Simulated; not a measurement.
**Coordination and ¹⁰B quadrupole coupling in YB3H15N**

Cell: a computed structure from the Materials Project (it need not be an observed phase), taken as it stands.

```cif
data_YB3H15N
_symmetry_space_group_name_H-M 'Cmc2_1'
_symmetry_Int_Tables_number 36
_cell_length_a 7.9300
_cell_length_b 7.7891
_cell_length_c 12.4202
_cell_angle_alpha 90.000
_cell_angle_beta 90.000
_cell_angle_gamma 90.000
loop_
_atom_site_label
_atom_site_type_symbol
_atom_site_symmetry_multiplicity
_atom_site_Wyckoff_symbol
_atom_site_fract_x
_atom_site_fract_y
_atom_site_fract_z
Y Y 4 a 0.5000 0.2185 0.8667
B3 B 4 a 0.5000 0.2933 0.0636
B5 B 8 b 0.7249 0.9395 0.8455
H9 H 8 b 0.6037 0.7719 0.1305
H13 H 4 a 0.5000 0.5932 0.1531
H15 H 4 a 0.5000 0.4198 0.0037
H17 H 8 b 0.3747 0.2063 0.0393
H21 H 4 a 0.5000 0.3318 0.1577
H23 H 8 b 0.6526 0.9975 0.7661
H27 H 8 b 0.7093 0.7821 0.8432
H31 H 8 b 0.6649 0.9899 0.9313
H35 H 8 b 0.8728 0.9858 0.8418
N N 4 a 0.5000 0.7224 0.1689
```

One atom of each set is listed; the run and its k-mesh use a cell of 40 atoms with edges of 5.56, 5.56, 12.42 Å.

Level of theory: DFT, r2SCAN, plane waves and PAW, scalar-relativistic, 500 eV cutoff, Γ-centred 6×6×3 k-points, Fermi–Dirac smearing 0.05 eV.

Q(¹⁰B) = 84.59 mb.

(1) Order the B environments from the weakest to the strongest quadrupole coupling.
A. B3: 4 H at 1.21–1.24 Å
B. B5: 4 H at 1.23 Å

Results:

(1) B (0.222 MHz, η = 0.71), A (1.61 MHz, η = 0.16).

Like point charges on the first shell alone (each adding as 1/d³) would give the same order.

The largest force is 0.4 eV/Å, so the atoms aren't at the calculated equilibrium and relaxing them would move these values.

The run behind this (40 atoms in its input) took 3.4 min (wall time) on one thread of Arm Neoverse V2. Command: `dft run input.yaml --threads 1 --pin off --max-ram 2560MiB --backend cpu --events-out ev --progress --plain --runs-dir out`. The host was shared, and the program was a development build.
